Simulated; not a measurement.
# NiH: elastic constants

How stiff is the crystal, and how unevenly? Runs: reference run (LAPW); ions clamped (LAPW); at 30 GPa (LAPW). Companion runs by PAW are cited.

Program: an electronic-structure code. Level of theory: DFT LDA, all-electron LAPW, scalar-relativistic unless said. These are calculated values, not measurements.

2 further runs of the same task are left out: 1 that didn't finish, 1 set aside as unsound or not needed. Runs told in other sessions of the task aren't counted.

### 1 The structure to begin with

It takes space group Fm-3m (No. 225, cubic). The conventional cell has a = 3.636 Å, b = 3.636 Å, c = 3.636 Å, α = 90.00°, β = 90.00°, γ = 90.00°. Ni (site symmetry m-3m) has 6 H at 1.82 Å in its first shell of neighbours. H (site symmetry m-3m) is surrounded by 6 Ni at 1.82 Å.

As a file:

```xyz
2
Lattice="0.0000 1.8181 1.8181 1.8181 0.0000 1.8181 1.8181 1.8181 0.0000" Properties=species:S:1:pos:R:3 pbc="T T T"
Ni    0.0000    0.0000    0.0000
H     1.8181    1.8181    1.8181
```

Cartesian axes are those of the input's lattice vectors. The structure goes back to a database entry.

### 2 Reference run, LAPW

Input file input.yaml:

```yaml
crystal:
  lattice:
    - [0.0, 1.81814668925, 1.81814668925]
    - [1.81814668925, 0.0, 1.81814668925]
    - [1.81814668925, 1.81814668925, 0.0]
  atoms:
    - { symbol: Ni, position: [0.0, 0.0, 0.0] }
    - { symbol: H, position: [0.5, 0.5, 0.5] }
kpoints:
  mp_grid: { grid: [22, 22, 22] }
scf:
  occupations: { method: fermi_dirac, width: 0.1 }
hamiltonian:
  xc: lda
  pseudopotentials: { kind: all_electron, lapw: { basis_error: 0.0005 } }
elastic:
  mode: relaxed_ion
  stencil: two_point
  amplitude: 0.005
```

Run with:

```console
$ dft run input.yaml --threads 1 --pin off --max-ram 2560MiB --backend cpu --events-out ev --progress --plain --runs-dir out
```

### 3 Ions clamped, LAPW

input.yaml: that of step 2 with these lines changed.

```diff
@@ -16,3 +16,3 @@
 elastic:
-  mode: relaxed_ion
+  mode: clamped_ion
   stencil: two_point
```

### 4 At 30 GPa, LAPW

input.yaml: that of step 3 with these lines changed.

```diff
@@ -2,5 +2,5 @@
   lattice:
-    - [0.0, 1.81814668925, 1.81814668925]
-    - [1.81814668925, 0.0, 1.81814668925]
-    - [1.81814668925, 1.81814668925, 0.0]
+    - [0.0, 1.75883422603, 1.75883422603]
+    - [1.75883422603, 0.0, 1.75883422603]
+    - [1.75883422603, 1.75883422603, 0.0]
   atoms:
@@ -16,3 +16,3 @@
 elastic:
-  mode: clamped_ion
+  mode: relaxed_ion
   stencil: two_point
```

(Steps that only read results are left out.)

**Question.** What will these runs give? Wanted: C11; C12; C44; bulk, shear and Young's modulus; Debye temperature from sound speeds; universal anisotropy index.

The runs gave:

| quantity | value |
| --- | --- |
| C11 (LAPW) | 339 GPa |
| C12 (LAPW) | 192 GPa |
| C44 (LAPW) | 86 GPa |
| bulk, shear and Young's modulus | 241, 81, 217 GPa |
| Debye temperature from sound speeds | 575 K |
| universal anisotropy index | 0.03 |

All eigenvalues are positive, so the crystal is mechanically stable; by LAPW K = 241 and G = 81 GPa, K/G = 2.99, on the ductile side of Pugh's rough line at 1.75, which was drawn for metals. Young's modulus runs from 200 to 230 GPa with direction. PAW's constants lie within 0.4 GPa of LAPW's. Clamping the ions changes no constant by more than 1 GPa. At 30 GPa K rises to 368 GPa. Cautions: no spin polarisation, a magnetic state may lie lower; responses of metals move with mesh and smearing.

Run times: 6 timed runs behind this (LDA elastic-constant; inputs of 2 atoms) took 58 s to 7.4 min of wall time each (median 4 min), on one thread of Arm Neoverse V1. The hosts were shared, and the program was a development build.
